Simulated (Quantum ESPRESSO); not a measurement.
## AlAs under changes of volume

One of the cells (22.675 Å³/atom); the others are scaled copies at fixed shape and fractional positions:

```
As Al
1.0
     0.00000    2.83040    2.83040
     2.83040    0.00000    2.83040
     2.83040    2.83040    0.00000
As Al
1 1
Direct
  0.75000 0.75000 0.75000
  0.00000 0.00000 0.00000
```

```yaml
Program: Quantum ESPRESSO 7.5
Functional: vdW-DF3-opt1
Potentials_or_basis: PseudoDojo 0.4.1 SR PBE standard
Cutoff: 1143 eV
Density_cutoff: 4572 eV
k_mesh: 8 × 8 × 8
Occupations: fermi-dirac, width 0.05 eV
Spin: no spin polarisation
```

```csv
volume (Å³/atom),energy over the lowest point (meV/atom),pressure (GPa),gap on the mesh (eV)
21.314,27.94,6.0,1.37
21.768,13.64,4.1,1.41
22.221,4.55,2.4,1.44
22.675,?,?,?
23.128,0.00,-0.6,1.50
23.582,3.65,-1.9,1.53
24.035,10.74,-3.1,1.54
```

Task: What does the run at 22.675 Å³/atom give?

Result: Energy over the lowest point 0.16 meV/atom; pressure 0.8 GPa; gap on the mesh 1.47 eV.

Worked out: A Birch-Murnaghan fit of order 3 (a polynomial in V^(-2/3)) to the other rows has its minimum at 22.92 Å³/atom with B0 = V·E''(V) = 71 GPa and B' = 4.2. It gives 0.16 meV/atom at 22.675 Å³/atom, against the run's 0.16, and -dE/dV = 0.8 GPa, against 0.8. A parabola through the other rows of the gap, of slope 1.43 eV per unit of ln V there, gives 1.47 eV, against the run's 1.47.

Energies are extrapolated to zero smearing.

Caveats: the potentials were made for another functional, which shifts forces and pressure.

A mesh can miss the band edges. Spin-orbit coupling on As is left out.

Time and hardware: 7 timed runs behind this (vdW-DF3-opt1 single point; inputs of 2 atoms) took 73 to 77 s of wall time each (median 75 s), on one thread of Intel Xeon 6985P-C (Granite Rapids). Launch command: `OMP_NUM_THREADS=1 pw.x -in pw.in > pw.out`. The hosts were shared, so the times are rough.
